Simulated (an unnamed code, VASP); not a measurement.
# PbO: VASP beside the unnamed code, part 2 of 2

Wanted: the spread between two codes on one cell, functional and k mesh. The cell is taken from a series of runs on this material, whose earlier steps may have relaxed, scaled, displaced or heated it; both programs get it as it stands.

VASP 6.6.1 and the unnamed code.

So far. Step 2 (VASP: single point, HSE06): The run ends at a pressure of -2.55 GPa, with forces up to 0.68 eV/Å.

### Step 3. The unnamed code: single point, HSE06

Level of this step: the unnamed code beside VASP: Kohn-Sham DFT, plane waves, HSE06 (unnamed code).

Unnamed-code runs on PAW files that the input asks for by source.

The same cell, functional and mesh now go to the unnamed code, which takes its cutoff from its data sets.

input.yaml

```yaml
crystal:
  lattice:
    - [0.0, 0.0, 5.4517]
    - [5.79079, 0.0, 0.0]
    - [0.0, 5.50512, 0.0]
  atoms:
    - { symbol: Pb, position: [0.752484, 0.474081, 0.2605315089] }
    - { symbol: Pb, position: [0.752484, 0.974081, 0.7394684911] }
    - { symbol: Pb, position: [0.252484, 0.525919, 0.7394684911] }
    - { symbol: Pb, position: [0.252484, 0.025919, 0.2605315089] }
    - { symbol: O, position: [0.86705, 0.115667, 0.3750339088] }
    - { symbol: O, position: [0.86705, 0.615667, 0.6249660912] }
    - { symbol: O, position: [0.36705, 0.384333, 0.3750339088] }
    - { symbol: O, position: [0.36705, 0.884333, 0.6249660912] }
kpoints:
  mp_grid: { grid: [2, 2, 2] }
hamiltonian:
  xc: hse06
  pseudopotentials: { kind: paw, source: dft }
scf:
  occupations: { method: fixed }
  n_extra_bands: 6
  lower_state_search: "off"
  convergence: { dr2_threshold: 1.0e-09 }
output:
  eigenvalues: true
```

Run with:

```bash
$ dft run input.yaml --threads 8 --pin off --max-ram 18432MiB --backend cpu --events-out ev --progress --plain --runs-dir out
```

Numbers of over 12 decimals in the logs are rounded to 6 here.

What it wrote:

```text
scf.n_extra_bands = 6 over 56 filled bands (N_el = 112.0): the run solves 62 bands
exact exchange: scf.exx.singularity resolves to wigner_seitz, which cuts the screened interaction at the faces of the exchange supercell's Wigner-Seitz cell, so that each pair interacts once, at the shortest of its separations (the periodic images that this leaves out come, for a point-like exchange hole, to about 0.002 eV on a filled level). The cut falls within the interaction's reach, and what an exchange supercel [...]
Engine: dft, aarch64-unknown-linux-gnu
Pseudopotentials: kind: paw
Pseudopotential: Pb, paw, valence charge 22, recommended cutoff 580 eV (normal), Pb.paw
Pseudopotential: O, paw, valence charge 6, recommended cutoff 930 eV (normal), O.paw
Functional definition: HSE06
  parameter a = 0.25
  parameter omega = 0.11/bohr
  exchange = pbe_x - a*pbe_x_sr(omega) + a*exact_x_sr(omega)
  correlation = pbe_c
davidson cushion auto → on  (no smearing: the cushion is to keep the highest requested band from converging to the state above it; pin scf.eigensolver.cushion to override)
Crystal: 8 atoms, lattice volume = 173.795 Å³
Basis set: ecut = 930 eV, 11201 PW (Γ)
Bands: 62, of which v1, the nominal top of the filled ones, is band 56 counted from 1 (55 counted from 0)
Symmetry: 4 space group operations
Space group: Pca21 (ITA 29), of the structure as read, at distance tolerance 5.6e-5 Å
k-points: 8
Non-local potential: Pb, projectors of the file, l = 0: 3, l = 1: 3, l = 2: 3, l = 3: 2
Non-local potential: O, projectors of the file, l = 0: 2, l = 1: 2, l = 2: 1
PAW form: soft (Blöchl's): semilocal exchange-correlation on the pseudo side does not see the compensation charge
PAW frozen core: Pb, regenerated for the run's functional, and the local potential with it (the file was generated under x = pbe(κ = 0.804, μ = 0.219515), c = pbe(β = 0.066725))
PAW frozen core: O, regenerated for the run's functional, and the local potential with it (the file was generated under x = pbe(κ = 0.804, μ = 0.219515), c = pbe(β = 0.066725))
PAW one-centre angular grid: Pb, 590 points (default); XC on 64 Gauss nodes
PAW one-centre angular grid: O, 110 points (default); XC on 64 Gauss nodes
Initial density: superposition of atomic densities (chi_scale 0.1, normalization cell, long waves kept (reshape's long-wave potential 0.16 eV rms))
Initial wavefunctions: pseudopotential atomic-orbital guess
Functional: x = pbe(κ = 0.804, μ = 0.219515), c = pbe(β = 0.066725), warm-up for x = pbe(κ = 0.804, μ = 0.219515) + 0.25 (exact − pbe) at short range (hse, ω = 0.207870 Å⁻¹), c = pbe(β = 0.066725); HSE06 as pw.x's `hse` composes it (authors' and Libxc's form: `xc: wpbeh`)
SCF iter   1: F=—  HF=-63441.494794 eV  |F-HF|=—  |Δ(HF+E_count)|=         —  Δρ=4.26e-2  dr2=3.51e0  ethr=1.00e-1  ⟨swp⟩=3.6  Hψ=1287  notcnv=0
preconditioner: auto → none  [insulator: Δε(μ)=2.713 eV  Ē_g=15.007 eV  n_scr=44 (ndim 8)  ℏωp=25.2 eV  f_vac=0.014]
SCF iter   2: F=—  HF=-63441.003566 eV  |F-HF|=—  |Δ(HF+E_count)|=   4.91e-1  Δρ=3.73e-2  dr2=1.52e0  ethr=3.14e-3  ⟨swp⟩=3.6  Hψ=1370  notcnv=0  defer=1
SCF iter   3: F=—  HF=-63440.856493 eV  |F-HF|=—  |Δ(HF+E_count)|=   1.47e-1  Δρ=1.62e-2  dr2=6.28e-1  ethr=1.36e-3  ⟨swp⟩=3.1  Hψ=1251  notcnv=0
SCF iter   4: F=—  HF=-63440.769359 eV  |F-HF|=—  |Δ(HF+E_count)|=   8.71e-2  Δρ=6.93e-3  dr2=9.33e-2  ethr=5.61e-4  ⟨swp⟩=2.6  Hψ=1104  notcnv=0
iter 5 solved again at ethr=5.15e-6 eV; its pass at ethr=8.33e-5 eV (dr2=5.77e-3 eV) is discarded
SCF iter   5: F=—  HF=-63440.762453 eV  |F-HF|=—  |Δ(HF+E_count)|=   6.91e-3  Δρ=1.76e-3  dr2=5.75e-3  ethr=5.15e-6  ⟨swp⟩=2.6  Hψ=2249  notcnv=0
SCF iter   6: F=-63440.762774 eV  HF=-63440.762711 eV  |F-HF|=6.35e-5  |Δ(HF+E_count)|=   2.58e-4  Δρ=3.80e-4  dr2=1.25e-4  ethr=5.13e-6  ⟨swp⟩=3.0  Hψ=1194  notcnv=0
SCF 1 stopped early in 6 iterations: F = -63440.762774 eV  dr2 = 1.25e-4
  greatest PAW one-centre occupation: 1.000 electrons in one spin orbital (limit 2), on the Pb atom at site 2 (counted from 0), in its partial waves of l = 0
Initial density: handed on by an earlier stage of this run
Initial wavefunctions: those handed on with the density
Functional: x = pbe(κ = 0.804, μ = 0.219515) + 0.25 (exact − pbe) at short range (hse, ω = 0.207870 Å⁻¹), c = pbe(β = 0.066725); HSE06 as pw.x's `hse` composes it (authors' and Libxc's form: `xc: wpbeh`)
Exchange kernel: α = 0.2500, screened, ω = 0.2079 Å⁻¹, Wigner–Seitz truncation, v(0) = 953.4080 eV·Å³, q-mesh 2×2×2, nearest image of the exchange supercell L = 10.90 Å, pair-density grid 40×40×40, without the augmentation charges, whose exchange is taken in its separable form by FFT convolution over the k-point mesh (sized by the pseudopotential files, 60×60×60 at the most), smooth part of the exact exchange by density-matrix convolution
Frozen-core exchange: fock
SCF iter   1: F=—  HF=-63450.567387 eV  |F-HF|=—  |Δ(HF+E_count)|=         —  Δρ=8.95e-3  dr2=1.63e-1  ethr=1.12e-6  ⟨swp⟩=6.1  Hψ=2495  notcnv=0
preconditioner: auto → none  [insulator: Δε(μ)=3.290 eV  Ē_g=16.724 eV  n_scr=44 (ndim 8)  ℏωp=25.2 eV  f_vac=0.109]
SCF iter   2: F=—  HF=-63450.520555 eV  |F-HF|=—  |Δ(HF+E_count)|=   4.68e-2  Δρ=2.26e-3  dr2=9.42e-3  ethr=1.12e-6  ⟨swp⟩=4.2  Hψ=2013  notcnv=0
SCF iter   3: F=—  HF=-63450.556508 eV  |F-HF|=—  |Δ(HF+E_count)|=   3.60e-2  Δρ=1.36e-3  dr2=2.45e-3  ethr=1.12e-6  ⟨swp⟩=4.0  Hψ=1631  notcnv=0
SCF iter   4: F=—  HF=-63450.555800 eV  |F-HF|=—  |Δ(HF+E_count)|=   7.08e-4  Δρ=2.14e-4  dr2=1.19e-4  ethr=1.12e-6  ⟨swp⟩=3.0  Hψ=1380  notcnv=0
SCF iter   5: F=—  HF=-63450.556444 eV  |F-HF|=—  |Δ(HF+E_count)|=   6.44e-4  Δρ=1.91e-4  dr2=6.11e-5  ethr=5.36e-8  ⟨swp⟩=4.0  Hψ=1661  notcnv=0
SCF iter   6: F=-63450.556429 eV  HF=-63450.556429 eV  |F-HF|=3.79e-7  |Δ(HF+E_count)|=   1.54e-5  Δρ=1.78e-5  dr2=1.88e-6  ethr=5.33e-8  ⟨swp⟩=3.0  Hψ=1194  notcnv=0
SCF 2 stopped early in 6 iterations: F = -63450.556429 eV  dr2 = 1.88e-6
hybrid outer 1: dexx = +4.325e-2 eV, tail = 3.11e-5 eV
Exchange kernel: α = 0.2500, screened, ω = 0.2079 Å⁻¹, Wigner–Seitz truncation, v(0) = 953.4080 eV·Å³, q-mesh 2×2×2, nearest image of the exchange supercell L = 10.90 Å, pair-density grid 40×40×40, without the augmentation charges, whose exchange is taken in its separable form by FFT convolution over the k-point mesh (sized by the pseudopotential files, 60×60×60 at the most), smooth part of the exact exchange by density-matrix convolution
Frozen-core exchange: fock
SCF iter   1: F=—  HF=-63450.556775 eV  |F-HF|=—  |Δ(HF+E_count)|=         —  Δρ=3.94e-5  dr2=2.50e-6  ethr=1.39e-7  ⟨swp⟩=3.2  Hψ=1270  notcnv=0
preconditioner: auto → none  [insulator: Δε(μ)=3.254 eV  Ē_g=16.672 eV  n_scr=44 (ndim 8)  ℏωp=25.2 eV  f_vac=0.120]
SCF iter   2: F=—  HF=-63450.556775 eV  |F-HF|=—  |Δ(HF+E_count)|=   4.06e-7  Δρ=1.56e-5  dr2=4.05e-7  ethr=1.92e-9  ⟨swp⟩=3.1  Hψ=1463  notcnv=0
SCF iter   3: F=—  HF=-63450.556776 eV  |F-HF|=—  |Δ(HF+E_count)|=   1.29e-6  Δρ=7.23e-6  dr2=9.89e-8  ethr=2.11e-10  ⟨swp⟩=4.8  Hψ=1350  notcnv=0  defer=4
iter 4 solved again at ethr=1.00e-12 eV; its pass at ethr=7.99e-11 eV (dr2=9.17e-10 eV) is discarded
SCF iter   4: F=—  HF=-63450.556776 eV  |F-HF|=—  |Δ(HF+E_count)|=   2.77e-8  Δρ=1.41e-6  dr2=7.84e-9  ethr=4.49e-12 (applied; sched 1.00e-12)  ⟨swp⟩=3.0  Hψ=2474  notcnv=0
SCF iter   5: F=—  HF=-63450.556776 eV  |F-HF|=—  |Δ(HF+E_count)|=   6.51e-8  Δρ=2.38e-6  dr2=1.08e-8  ethr=5.69e-12 (applied; sched 1.00e-12)  ⟨swp⟩=5.5  Hψ=1465  notcnv=0
SCF iter   6: F=-63450.556776 eV  HF=-63450.556776 eV  |F-HF|=3.35e-10  |Δ(HF+E_count)|=   2.77e-9  Δρ=5.32e-7  dr2=9.78e-10  ethr=5.33e-12 (applied; sched 1.00e-12)  ⟨swp⟩=3.0  Hψ=1389  notcnv=0
SCF 3 converged in 6 iterations: F = -63450.556776 eV  dr2 = 9.78e-10
  greatest PAW one-centre occupation: 1.000 electrons in one spin orbital (limit 2), on the Pb atom at site 3 (counted from 0), in its partial waves of l = 0
hybrid outer 2: dexx = +1.762e-6 eV, tail = 6.52e-9 eV, Δε = 6.16e-4 eV (about 8.44e-6 eV left of the loop's levels)
hybrid SCF converged: 2 outer / 12 inner (+6 warm-up), last move |dexx| = 1.76e-6 eV, tail = 6.52e-9 eV
Stability not checked: this state was not tested for a lower state beside it, because the functional holds exact exchange (a hybrid, or Hartree-Fock), whose exchange loop this test does not read (fock_operator; see scf.lower_state_search)
Free energy (F): -63450.556776 eV
Frozen-core exchange: fock
Harris-Foulkes:  -63450.556776 eV  (|F-HF|=3.35e-10)
Internal energy: -63450.556776 eV  (E = F + TS)
E sigma→0 (E₀):  -63450.556776 eV
Fermi energy:    7.834060 eV
--- Per-component energies (eV) ---
  E_band       = -3219.278887
  E_kinetic    = 4170.133740
  E_local      = -24393.695326  (includes V_loc(G=0)·N_el)
  E_nonlocal   = 5905.604118
  E_hartree    = 7997.970255
  E_xc         = -1048.192982
  E_vxc        = -1281.265648  (∫ρ·V_xc dr)
  E_exx        = -438.053937  (= α·E_x^exact, valence–valence)
  E_paw        = -42483.962394  (= ΣΔE_a)
  E_vpaw       = -2739.888491  (= ΣTr[D̂ρ^β])
  E_aug_tail   = -0.000010  (compensation charges beyond the density's cutoff)
  E_ewald      = -13153.393496
  E_core_change = -6.966742  (= ΣΔE_core)
  E_smearing   = -0.000000  (= −TS)
  E_closure    = -0.000000  (closes the sum)
  Σ components = -63450.556776   (vs F -63450.556776, Δ=0.00e0)
--- Band table (eV; the first three rows and the last of 8) ---
  k-point 0: bands = [... 52 lower, 6.3751, 6.4874, 6.9599, 7.8341, 11.3504, 11.6008, 12.4996, 13.4845, ... 2 higher]
  k-point 1: bands = [... 52 lower, 6.6554, 7.2363, 7.2804, 7.5697, 11.7602, 11.7659, 12.6927, 13.4775, ... 2 higher]
  k-point 2: bands = [... 52 lower, 6.4142, 6.4142, 7.1560, 7.1560, 12.6853, 12.6853, 12.9428, 12.9428, ... 2 higher]
  k-point 7: bands = [... 52 lower, 7.0511, 7.0511, 7.0511, 7.0511, 11.0885, 11.0885, 11.0885, 11.0885, ... 2 higher]
```

Run time: 54 s. Hardware: 8 threads of Arm Neoverse V1, shared host; peak memory 10 GiB.

The column dr2 measures how far the density is from self-consistency, as an energy; F and HF (Harris–Foulkes) agree once it is small.

### Step 4. Side by side

Known differences besides the potentials themselves: exact exchange at q = 0 is treated differently, which shows on coarse meshes; VASP keeps PBE cores, the unnamed code makes them for the functional; fixed occupations in the unnamed code, narrow Gaussian smearing in VASP; the data sets hold 112 valence electrons in the unnamed code (on PAW files that the input asks for by source) and 80 in VASP; the cutoff is 930 eV in the unnamed code and 520 eV in VASP; VASP takes a coarser grid for exact exchange (PRECFOCK = Fast). Total energies have different zeros and are not compared.

The two programs side by side:

```csv
quantity,unnamed code,VASP,difference
gap on the k mesh (eV),3.254,3.249,+0.006
```

A gap on the mesh is an upper bound, since the band edges may lie between its points; neither run holds spin-orbit coupling, which can move the band edges of a compound of Pb.

### Step 5. Summary of results

| Item | Value |
| --- | --- |
| difference in gap on the k mesh (single point, HSE06) | 0.0056 eV |

The difference in gap on the k mesh is 0.0056 eV (single point, HSE06), within the 0.08 eV picked in this series as the mark of a large difference. The data sets hold unlike numbers of valence electrons (112 in the unnamed code and 80 in VASP), so part of the differences may come from the potentials. Such differences can come from data sets, numerical settings and the points named under the comparisons, not from the functional's error against experiment.

[Lines on the potential files, build, host, timing and source positions are cut from VASP's logs without a mark.]

[Logs are printed without paths, hosts, clocks, repeated set-up lines and the standing remarks that a program may print on its own settings, such as how far it seeks lower states.]

[Hosts, paths, dates, database ids (printed as entryN), source tags and the programs' standing remarks are cut or masked in the printed files.]

[VASP runs that did not converge can be left out without a line of their own.]
